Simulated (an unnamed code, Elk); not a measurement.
**What spin–orbit coupling does to the bands of LiPd**

```xyz
2
Lattice="2.7670 0.0000 0.0000 -1.3835 2.3963 0.0000 0.0000 0.0000 4.1490" Properties=species:S:1:pos:R:3 pbc="T T T"
Li    1.3835    0.7988    0.0000
Pd    0.0000    0.0000    2.0745
```

Atom numbers follow the list: Li1, Pd2.

The cell is COD entry 1540314, as deposited and not checked against the literature; nothing was relaxed.

Spin polarisation is left out, and whether a magnetic state lies lower isn't shown here.

Levels of theory: DFT, PBE, all-electron APW+lo, Dirac cores, scalar-relativistic bands (Elk 11.2.3 with local patches); DFT, PBE, all-electron APW+lo, Dirac cores, scalar-relativistic bands with second-variational spin-orbit coupling (Elk 11.2.3 with local patches).

Numerical set-up: a Γ-centred 12×12×7 k mesh, Fermi–Dirac smearing of 0.0816 eV, R·Kmax = 8 on the mean sphere radius, lmax = 10, no spin polarisation; the unnamed code's LAPW agrees with Elk's plain run of this crystal in finding no gap (where the two part, Elk's levels and gaps are left out).

Levels between -8 and 5 eV, each run counted from its own valence-band top where it has a gap, else its Fermi level. Scalar levels are listed once for both spins; with the coupling every spinor state is counted. Levels near the edges of the range can cross them.

(1) At Γ (0.000, 0.000, 0.000) the scalar-relativistic levels are -6.00, -3.97, -2.66 (×2), -1.15 (×2), 1.14. What are they with spin–orbit coupling?

(2) At A (0.000, 0.000, 0.500) the scalar-relativistic levels are -5.60, -2.71, -2.64 (×2), -2.20, -1.20 (×2). What are they with spin–orbit coupling?

(3) At K (0.333, 0.333, 0.000) the scalar-relativistic levels are -3.09, -2.93, -2.89, -2.88, -2.64, 3.14, 3.79. What are they with spin–orbit coupling?

## Answers

(1) -6.01 (×2), -4.00 (×2), -2.88 (×2), -2.49 (×2), -1.26 (×2), -1.04 (×2), 1.13 (×2).

(2) -5.61 (×2), -2.87 (×2), -2.75 (×2), -2.47 (×2), -2.20 (×2), -1.29 (×2), -1.09 (×2).

(3) -3.25, -3.20, -3.10, -3.08, -2.89, -2.84, -2.78, -2.73, -2.60, -2.57, 3.12, 3.16, 3.78 (×2).

Wall time of the runs with 2 atoms in the input: unnamed code, 89 s on one thread of Arm Neoverse N1. Each time covers all that its run computed. The hosts were shared with other jobs. The unnamed code was a development build.
